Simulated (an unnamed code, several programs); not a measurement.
A 6-atom cell of Li₄NCl (R-3m) from a materials database, relaxed with r2SCAN in the unnamed code (plane waves, PAW): the symmetry is R-3m (No. 166, trigonal); conventional cell a = 3.625 Å, c = 19.711 Å, 12.46 Å³ an atom. Around Li lie 1 N at 1.90 Å and 3 Cl at 2.51 Å; around Li lie 3 N at 2.10 Å and 3 Li at 2.14 Å; around N lie 8 Li at 1.90–2.10 Å; around Cl lie 6 Li at 2.51 Å. The cell was then scaled with its shape and fractional coordinates held, which makes it stiffer than a relaxed compression. Calculated for a static, non-magnetic cell.

```tsv
V (Å³/atom)	E (meV/atom)
11.712	7.39
12.086	1.76
12.460	0.00
13.208	6.02
```

**Question.** Pass a cubic E = c₀ + c₁u + c₂u² + c₃u³, with u = V − 12.367 Å³, through these points.

**Answer.** c₀ = 0.10, c₁ = -2.265, c₂ = 12.444, c₃ = -1.6487 (meV and Å³).

**Question.** Where is the minimum, and what bulk modulus follows?

**Answer.** dE/du = 0 at u = +0.093, so V₀ = 12.46 Å³. B = V₀ d²E/dV² = 12.46 × (2c₂ + 6c₃u) = 12.46 × 23.970 = 299 meV/Å³, and 1 meV/Å³ is 0.16022 GPa: 48 GPa. A third-order Birch-Murnaghan fit to all five points gives 12.46 Å³ and 48 GPa.

**Question.** Predict the energy and the pressure at the withheld volume, 12.834 Å³.

**Answer.** With u = +0.467: E ≈ 1.59 meV and P = −dE/dV ≈ -1.33 GPa. The run gives 1.57 meV and, from its stress, -1.32 GPa.

Timing: 5 of the runs behind this (r2SCAN single point; inputs of 6 atoms) took 3.7 to 4 s of wall time each (median 3.8 s), on 2 threads of Arm Neoverse V1. Launch command: `dft run input.yaml --threads 2 --pin off --max-ram 3686MiB --backend cpu --events-out ev --progress --plain --runs-dir out`. The hosts were shared with other jobs. The unnamed code was a development build.
